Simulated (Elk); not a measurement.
BaF2 (Frankdicksonite):

```
Ba F
1.0
     0.00000    3.10005    3.10005
     3.10005    0.00000    3.10005
     3.10005    3.10005    0.00000
Ba F
1 2
Cartesian
  0.0000 0.0000 0.0000
  4.6501 4.6501 4.6501
  1.5500 1.5500 1.5500
```

Base run:

| Item | Value |
| --- | --- |
| Program | Elk 11.2.3 (patched build) |
| Functional | LDA |
| Potentials or basis | APW+lo |
| rgkmax | 8 |
| k mesh | 8 × 8 × 8 |
| Occupations | fermi-dirac, width 0.05 eV |
| Spin | no spin polarisation |

Its results: band gap on the k mesh 6.44 eV, indirect (least direct gap 6.55 eV).

The run is repeated on the same cell with these changes: functional from LDA to PBE. What comes out?

Band gap on the k mesh 6.83 eV, indirect (least direct gap 6.93 eV).

Caveats: spin-orbit coupling is left out, which moves the levels of the heavy elements.

Timing: of two timed runs behind this (inputs of 3 atoms), the shorter took 13 s of wall time and the longer 21 s, on 4 threads of Intel Xeon 6975P-C (Granite Rapids) or Intel Xeon Platinum 8488C (Sapphire Rapids). The hosts were shared with other jobs.
